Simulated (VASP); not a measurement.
Input of a VASP 6.6.1 run:

INCAR

```
PREC = Accurate ; ENCUT = 520
EDIFF = 1E-6 ; ISMEAR = 0
SIGMA = 0.05 ; LREAL = False
LASPH = True ; NELM = 100
ALGO = Fast ; ISIF = 2
LWAVE = False ; LCHARG = False
GGA = PE ; NBANDS = 18
```

The input KPOINTS:

```
regular mesh
0
Gamma
  12 12 12
```

POSCAR

```
BaO2
1.0
   -1.8701365734      1.8701365734      3.5013555255
    1.8701365734     -1.8701365734      3.5013555255
    1.8701365734      1.8701365734     -3.5013555255
Ba O
1 2
Direct
    0.0000000000      0.0000000000      0.0000000000
    0.3907000000      0.3907000000      0.0000000000
    0.6093000000      0.6093000000      0.0000000000
```

Potentials or basis: VASP PAW PBE potentials, release 64 (Ba_sv, O).

The run is started by

```bash
$ cat potpaw_PBE.64/Ba_sv/POTCAR potpaw_PBE.64/O/POTCAR > POTCAR
$ mpirun -np 1 vasp_std > vasp.out
```

What does it give for the largest force?

0.574 eV/Å.

Estimate the pressure.

4.6 GPa.

Stress tensor (GPa, compression positive):
```
 7.20  0.00  0.00
 0.00  7.20  0.00
 0.00  0.00 -0.51
```

The PBE single point behind this (3 atoms in its input) took 2.8 min on one MPI rank of AMD EPYC 9R45 (Zen 5). The host was shared, so the time is rough.
